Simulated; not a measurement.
Input and command of a calculation (plane waves; scalar-relativistic PAW potentials unless the input names others):

```yaml
crystal:
  lattice:
    - [-3.0715817149, 3.0715817149, 2.4416174502]
    - [3.0715817149, -3.0715817149, 2.4416174502]
    - [3.0715817149, 3.0715817149, -2.4416174502]
  atoms:
    - { symbol: Al, position: [0.1587211842, 0.6587211842, 0.8174423684] }
    - { symbol: Al, position: [0.6587211842, 0.8412788158, 0.5] }
    - { symbol: Al, position: [0.8412788158, 0.3412788158, 0.1825576316] }
    - { symbol: Al, position: [0.3412788158, 0.1587211842, 0.5] }
    - { symbol: Cu, position: [0.75, 0.75, 0.0] }
    - { symbol: Cu, position: [0.25, 0.25, 0.0] }
basis:
  ecutwfc: 420
kpoints:
  mp_grid: { grid: [12, 12, 12] }
hamiltonian:
  xc: pbe
scf:
  occupations: { method: gaussian, width: 0.15 }
  max_iter: 100
output:
  forces: true
  eigenvalues: true
  stress: true
accuracy: [1, 2]
```

```bash
dft run input.yaml --threads 2 --pin off --max-ram 5120MiB --backend cpu --events-out ev --progress --plain --runs-dir out
```

Problem. What is wrong with this input?

Solution. The program refuses it, because of a value of the wrong type (accuracy: not typed → [1, 2]). Without that key it is accepted.

Abridged log:
```
Error: YAML parse error: error: line 26 column 11: expected string scalar
  --> <input>:26:11
   |
24 |   eigenvalues: true
25 |   stress: true
26 | accuracy: [1, 2]
   |           ^ expected string scalar
```